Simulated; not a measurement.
Question: Write an input for a full relaxation of cell and atoms of LiMnAs with PBE (scalar-relativistic), a cutoff of 420 eV (density cutoff 4 times that), a Γ-centred 6×6×4 mesh and Gaussian smearing of 0.05 eV, with collinear spin, starting moments 0.00, 0.00, 3.50, 3.50, 0.00, 0.00 μB on the atoms in order. Stop at forces under 0.03 eV/Å and stress under 0.3 GPa, or after 60 steps. Forces, stress and eigenvalues are wanted, and also Löwdin populations. The structure:
```
CELL_PARAMETERS angstrom
4.2771628947 0.0000000000 0.0000000000
0.0000000000 4.2771628947 0.0000000000
0.0000000000 0.0000000000 6.1995283900
ATOMIC_POSITIONS crystal
Li 0.0000000000 0.0000000000 0.5000000000
Li 0.5000000000 0.5000000000 0.5000000000
Mn 0.0000000000 0.0000000000 0.0000000000
Mn 0.5000000000 0.5000000000 0.0000000000
As 0.0000000000 0.5000000000 0.7580000000
As 0.5000000000 0.0000000000 0.2420000000
```

Answer: 
```yaml
crystal:
  lattice:
    - [4.2771628947, 0.0, 0.0]
    - [0.0, 4.2771628947, 0.0]
    - [0.0, 0.0, 6.19952839]
  atoms:
    - { symbol: Li, position: [0.0, 0.0, 0.5] }
    - { symbol: Li, position: [0.5, 0.5, 0.5] }
    - { symbol: Mn, position: [0.0, 0.0, 0.0], spin: 3.5 }
    - { symbol: Mn, position: [0.5, 0.5, 0.0], spin: 3.5 }
    - { symbol: As, position: [0.0, 0.5, 0.758] }
    - { symbol: As, position: [0.5, 0.0, 0.242] }
basis:
  ecutwfc: 420
  ecutrho_ratio: 4
kpoints:
  mp_grid: { grid: [6, 6, 4] }
hamiltonian:
  xc: pbe
scf:
  occupations: { method: gaussian, width: 0.05 }
output:
  forces: true
  stress: true
  eigenvalues: true
  populations: true
magnetization:
  spin_polarized: true
relax:
  f_tol: 0.03
  max_steps: 60
  cell: { stress_tol: 0.3 }
```

Launched as:
```sh
dft run input.yaml --threads 4 --pin off --max-ram 7168MiB --backend cpu --events-out ev --progress --plain --runs-dir out
```

Run as written, it has 66 valence electrons, 1965 plane waves at Γ (in the final cell), 16 symmetry operations and 30 irreducible k-points; it took 45 SCF iterations in all. Run time: 42 s on 4 threads of Intel(R) Xeon(R) Platinum 8175M CPU @ 2.50GHz (Skylake/Cascade Lake), with other jobs on the host, peak memory 0.69 GiB.

The chain of runs began from a cell as deposited in COD, expanded in volume.
